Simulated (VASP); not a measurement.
# TiSi (Cmmm) in VASP: a series of runs

The runs below take TiSi through single point, relaxation of cell and atoms, with PBE, PBEsol.

All numbers are computed with VASP 6.6.1; they aren't measurements. Logs are shortened: lines on timing, memory, paths and dates and some standing lists are left out, and cuts for length are marked.

## Step 1: The crystal as given

Symmetry: Cmmm, No. 65, orthorhombic system. The conventional cell has a = 3.632 Å, b = 4.235 Å, c = 3.804 Å, α = 90.00°, β = 90.00°, γ = 90.00°. Ti (site symmetry mmm) has 8 Si at 2.63 to 2.85 Å and 4 Ti at 2.79 Å as nearest neighbours. Si (site symmetry mmm) is surrounded by 8 Ti at 2.63 to 2.85 Å and 4 Si at 2.79 Å.

The cell comes from a database or a generator and needn't be the stable form of this composition.

## Step 2: Single point, PBE

INCAR reads:

```
  PREC = Accurate
  ENCUT = 450
  EDIFF = 1E-6
  ISMEAR = 0
  SIGMA = 0.02
  LREAL = False
  LASPH = True
  NELM = 60
  ALGO = Normal
  ISIF = 2
  LWAVE = False
  LCHARG = False
  GGA = PE
  NBANDS = 15
```

KPOINTS reads:

```
Automatic mesh
0
Gamma
  5 5 4
```

POSCAR reads:

```
TiSi
1.0
    1.8161780000     -2.1176240000      0.0000000000
    1.8161780000      2.1176240000      0.0000000000
    0.0000000000      0.0000000000      3.8039340000
Ti Si
1 1
Direct
    0.5000000000      0.5000000000      0.0000000000
    0.0000000000      0.0000000000      0.5000000000
```

Potentials or basis: VASP PAW PBE potentials, release 64 (Ti_sv_GW, Si_GW).

The run is started by

```bash
$ cat potpaw_PBE.64/Ti_sv_GW/POTCAR potpaw_PBE.64/Si_GW/POTCAR > POTCAR
$ mpirun -np 1 vasp_std > vasp.out
```

OUTCAR:

```text
PREC = Accurate
   ENCUT = 450
   EDIFF = 1E-6
   ISMEAR = 0
   LREAL = False
   LASPH = True
   NELM = 60
   ISIF = 2
   GGA = PE

 ion  position               nearest neighbor table
   1  0.500  0.500  0.000-   2 2.63   2 2.63   2 2.63   2 2.63   2 2.85   2 2.85   2 2.85   2 2.85

   2  0.000  0.000  0.500-   1 2.63   1 2.63   1 2.63   1 2.63   1 2.85   1 2.85   1 2.85   1 2.85

  LATTYP: Found a base centered orthorhombic cell.
 ALAT       =     3.6323560000
 B/A-ratio  =     1.1659782246
 C/A-ratio  =     1.0472360088

  Lattice vectors:

 A1 = (   1.8161780000,  -2.1176240000,   0.0000000000)
 A2 = (   1.8161780000,   2.1176240000,   0.0000000000)
 A3 = (   0.0000000000,   0.0000000000,   3.8039340000)

Analysis of symmetry for initial positions (statically):
=====================================================================
 Subroutine PRICEL returns:
 Original cell was already a primitive cell.

 Routine SETGRP: Setting up the symmetry group for a
 base centered orthorhombic supercell.

 Subroutine GETGRP returns: Found  8 space group operations
 (whereof  8 operations were pure point group operations)
 out of a pool of  8 trial point group operations.

The static configuration has the point symmetry D_2h.

Analysis of symmetry for dynamics (positions and initial velocities):
=====================================================================
 Subroutine PRICEL returns:
 Original cell was already a primitive cell.

 Routine SETGRP: Setting up the symmetry group for a
 base centered orthorhombic supercell.

 Subroutine GETGRP returns: Found  8 space group operations
 (whereof  8 operations were pure point group operations)
 out of a pool of  8 trial point group operations.

The dynamic configuration has the point symmetry D_2h.

 Subroutine INISYM returns: Found  8 space group operations
 (whereof  8 operations are pure point group operations),
 and found     1 'primitive' translations

----------------------------------------------------------------------------------------

                                     Primitive cell

  volume of cell :      29.2597

  direct lattice vectors                    reciprocal lattice vectors
     1.816178000 -2.117624000  0.000000000     0.275303412 -0.236113682  0.000000000
     1.816178000  2.117624000  0.000000000     0.275303412  0.236113682  0.000000000
     0.000000000  0.000000000  3.803934000     0.000000000  0.000000000  0.262885739

  length of vectors
     2.789773097  2.789773097  3.803934000     0.362686696  0.362686696  0.262885739

  position of ions in fractional coordinates (direct lattice)
     0.500000000  0.500000000  0.000000000
[... 87 lines left out ...]
   TEBEG  =    0.0;   TEEND  =   0.0 temperature during run
   PSTRESS=    0.0 pullay stress
   NELECT =      16.0000    total number of electrons
   NUPDOWN=      -1.0000    fix difference up-down
   EMIN   =  10.00;   EMAX   =-10.00  energy-range for DOS
   EFERMI =   0.00;   METHOD = LEGACY
   ISMEAR =     0;   SIGMA  =   0.02  broadening in eV -4-tet -1-fermi 0-gaus
   EFERMI_NEDOS =   21; number of points for ismear=-14 and -15
   IALGO  =     38    algorithm
   IMIX   =      4    mixing-type and parameters
     AMIX     =   0.40;   BMIX     =  1.00
     AMIX_MAG =   1.60;   BMIX_MAG =  1.00
  volume/ion in A,a.u.               =      14.63        98.73
  Fermi-wavevector in a.u.,A,eV,Ry     =   1.338725  2.529824 24.384157  1.792185
  Thomas-Fermi vector in A             =   2.467173
   LORBIT       =      0    0 simple, 1 ext, 2 COOP (PROOUT), +10 PAW based schemes
   GGA     = PE    functional components
   LHFCALC =     F    Hartree Fock is set to
   AEXX    =    0.0000 exact exchange contribution
   IVDW    =     0    specifies the selected vdW correction
   LEPSILON=     F    determine dielectric tensor
   LRPA    =     F    only Hartree local field effects (RPA)
 non-spin polarized calculation
 Gauss-broadening in eV      SIGMA  =   0.02
  energy-cutoff  :      450.00
  volume of cell :       29.26
 maximum number of plane-waves:       650
   NGX =  9   NGY =  9   NGZ = 13

 number of electron      15.9999998 magnetization

 Free energy of the ion-electron system (eV)
  ---------------------------------------------------
  ext. energy  EPLUGINS =         0.00000000
  ---------------------------------------------------
  free energy    TOTEN  =       -16.46592352 eV

  energy without entropy =      -16.46437794  energy(sigma->0) =      -16.46515073

 E-fermi :   9.7163     XC(G=0): -11.7332

 val. band max:        9.7155552704   @ k =  -0.4000   0.2000   0.2500
 cond. band min:       9.7239545554   @ k =   0.0000   0.0000   0.2500
 fundamental gap:      0.0083992850
 Fermi energy:         9.7162920588

 k-point     1 :       0.0000    0.0000    0.0000
  band No.  band energies     occupation
      1     -46.8647      2.00000
      2     -23.2685      2.00000
      3     -22.8484      2.00000
      4     -22.7887      2.00000
      5      -1.8710      2.00000
      6       7.4319      2.00000
      7       8.1684      2.00000
      8       8.6878      2.00000
      9      11.5026      0.00000
     10      12.1526      0.00000
     11      12.7231      0.00000
     12      15.0236      0.00000
     13      15.8188      0.00000
     14      16.1918      0.00000
[... 401 lines left out ...]
      2     -23.2824      2.00000
      3     -23.2147      2.00000
      4     -22.9540      2.00000
      5       1.9282      2.00000
      6       6.1900      2.00000
      7       6.3123      2.00000
      8       9.4649      2.00000
      9      11.3664      0.00000
     10      11.3935      0.00000
     11      12.0225      0.00000
     12      12.5154      0.00000
     13      15.0361      0.00000
     14      16.2477      0.00000
     15      18.7704      0.00000

 [... further k-points ...]
[... 5 lines left out ...]
  --------------------------------------------------------------------------------------
  -------------------------------------------------------------------------------------
  Total        0.5827126     -0.3104861     -0.5206078      0.0000000      0.0000000      0.0000000
  in kB       31.9076469    -17.0013138    -28.5069690      0.0000000      0.0000000      0.0000000
  external PRESSURE =      -4.5335453 kB  Pullay stress =       0.0000000 kB

 VOLUME and BASIS-vectors are now :
 -----------------------------------------------------------------------------
  energy-cutoff  :      450.00
  volume of cell :       29.26
      direct lattice vectors                 reciprocal lattice vectors
     1.816178000 -2.117624000  0.000000000     0.275303412 -0.236113682  0.000000000
     1.816178000  2.117624000  0.000000000     0.275303412  0.236113682  0.000000000
     0.000000000  0.000000000  3.803934000     0.000000000  0.000000000  0.262885739

 POSITION                                       TOTAL-FORCE (eV/Angst)
 -----------------------------------------------------------------------------------
      1.81618      0.00000      0.00000        -0.000000      0.000000      0.000000
      0.00000      0.00000      1.90197         0.000000     -0.000000      0.000000
 -----------------------------------------------------------------------------------
    total drift:                                0.000000      0.000000     -0.000000

  FREE ENERGIE OF THE ION-ELECTRON SYSTEM (eV)
  ---------------------------------------------------
  free  energy   TOTEN  =       -16.4659235237 eV

  energy  without entropy=      -16.4643779425  energy(sigma->0) =      -16.46515073
```

OSZICAR:

```text
N       E                     dE             d eps       ncg     rms          rms(c)
DAV:   1     0.114257739763E+03    0.11426E+03   -0.80723E+03  1005   0.102E+03
DAV:   2    -0.125966517411E+02   -0.12685E+03   -0.11747E+03  1313   0.449E+02
DAV:   3    -0.198254756919E+02   -0.72288E+01   -0.71132E+01  1257   0.102E+02
DAV:   4    -0.199712995296E+02   -0.14582E+00   -0.11082E+00  1098   0.109E+01
DAV:   5    -0.199777164262E+02   -0.64169E-02   -0.64151E-02  1272   0.279E+00    0.960E+00
DAV:   6    -0.169183106089E+02    0.30594E+01   -0.10169E+01  1479   0.583E+01    0.493E+00
DAV:   7    -0.165185526814E+02    0.39976E+00   -0.12461E+00  1416   0.256E+01    0.169E+00
DAV:   8    -0.165258122143E+02   -0.72595E-02   -0.29889E-01  1406   0.103E+01    0.158E+00
DAV:   9    -0.164739864719E+02    0.51826E-01   -0.39381E-02  1400   0.481E+00    0.617E-01
DAV:  10    -0.164683487887E+02    0.56377E-02   -0.62143E-03  1404   0.139E+00    0.359E-01
DAV:  11    -0.164660256386E+02    0.23232E-02   -0.53000E-03  1402   0.171E+00    0.978E-02
DAV:  12    -0.164665697653E+02   -0.54413E-03   -0.13629E-03  1439   0.775E-01    0.170E-01
DAV:  13    -0.164659197231E+02    0.65004E-03   -0.62177E-04  1434   0.599E-01    0.128E-02
DAV:  14    -0.164659295241E+02   -0.98010E-05   -0.26842E-05  1454   0.796E-02    0.171E-02
DAV:  15    -0.164659232134E+02    0.63107E-05   -0.31268E-06  1219   0.421E-02    0.267E-03
DAV:  16    -0.164659235237E+02   -0.31031E-06   -0.12195E-06   612   0.151E-02
   1 F= -.16465924E+02 E0= -.16465151E+02  d E =-.154558E-02
```

stdout:

```text
POSCAR found type information on POSCAR TiSi
 POSCAR found :  2 types and       2 ions
 scaLAPACK will be used
 LDA part: xc-table for (Slater+PW92), standard interpolation
 POSCAR, INCAR and KPOINTS ok, starting setup
 FFT: planning ... GRIDC
 FFT: planning ... GRID_SOFT
 FFT: planning ... GRID
 WAVECAR not read
 entering main loop
```

Run time: 16 s. Hardware: 1 thread of Intel Xeon Platinum 8259CL at 2.50GHz (Skylake/Cascade Lake), shared host; peak memory 0.15 GiB.

Results:

```
Free energy            : -16.4659 eV
Pressure               : -0.5 GPa
Band gap on the k mesh : none (metal or under the smearing width)
```

Levels at points of the mesh, in eV from the Fermi level:
| k point | band 5 | band 6 | band 7 | band 8 | band 9 | band 10 | band 11 | band 12 |
| --- | --- | --- | --- | --- | --- | --- | --- | --- |
| (0.00, 0.00, 0.00) | -11.59 | -2.28 | -1.55 | -1.03 | 1.79 | 2.44 | 3.01 | 5.31 |
| (0.00, 0.00, 0.50) | -10.23 | -6.37 | -0.73 | 0.70 | 0.74 | 1.80 | 3.09 | 7.09 |

Caveat: the k mesh is coarse (spacing up to 0.46 Å⁻¹), so the values aren't converged; the cutoff is under 1.25 times the usual one of these potentials, so pressure, stress and relaxed cells hold a basis-set (Pulay) error.

## Step 3: Single point, PBE

INCAR reads:

```
SYSTEM = TiSi
ALGO     = Normal         ! electronic algorithm
EDIFF    = 1E-6           ! SCF threshold, eV
ENCUT    = 450            ! plane-wave cutoff, eV
GGA      = PE             ! functional
ISIF     = 2              ! what is computed and relaxed
ISMEAR   = 0              ! smearing method
LASPH    = .True.         ! aspherical terms in the spheres
LCHARG   = .True.         ! write CHGCAR
LELF     = .True.         ! ELF
LREAL    = .False.        ! projectors in reciprocal space
LVHAR    = .True.       
LWAVE    = .False.        ! write WAVECAR
NELM     = 60             ! most SCF steps
PREC     = Accurate       ! precision mode
SIGMA    = 0.02           ! smearing width, eV
```

KPOINTS reads:

```
k-points
0
Gamma
  5 5 4
  0 0 0
```

POSCAR is that of step 2.

Potentials or basis: VASP PAW PBE potentials, release 64 (Ti_sv_GW, Si_GW).

The run is started by

```bash
$ cat potpaw_PBE.64/Ti_sv_GW/POTCAR potpaw_PBE.64/Si_GW/POTCAR > POTCAR
$ mpirun -np 1 vasp_std > vasp.out
```

Wall time 8.4 s (1 thread of AMD EPYC 9R45 (Zen 5), shared host); peak memory 0.12 GiB.

Results (log left out):

* Free energy: -16.4659 eV
* Pressure: -0.4 GPa
* Band gap on the k mesh: none (metal or under the smearing width)

Stress tensor (GPa, compression positive):
```
 3.20  0.00  0.00
 0.00 -1.69  0.00
 0.00  0.00 -2.86
```

Levels at points of the mesh, in eV from the Fermi level:
```tsv
k point	band 6	band 7	band 8	band 9	band 10	band 11
(0.00, 0.00, 0.00)	-2.28	-1.55	-1.03	1.79	2.44	3.01
(0.00, 0.00, 0.50)	-6.37	-0.73	0.70	0.74	1.80	3.09
```

Caveat: the k mesh is coarse (spacing up to 0.46 Å⁻¹), so the values aren't converged; the cutoff is under 1.25 times the usual one of these potentials, so pressure, stress and relaxed cells hold a basis-set (Pulay) error.

[end of part 1 of 3]
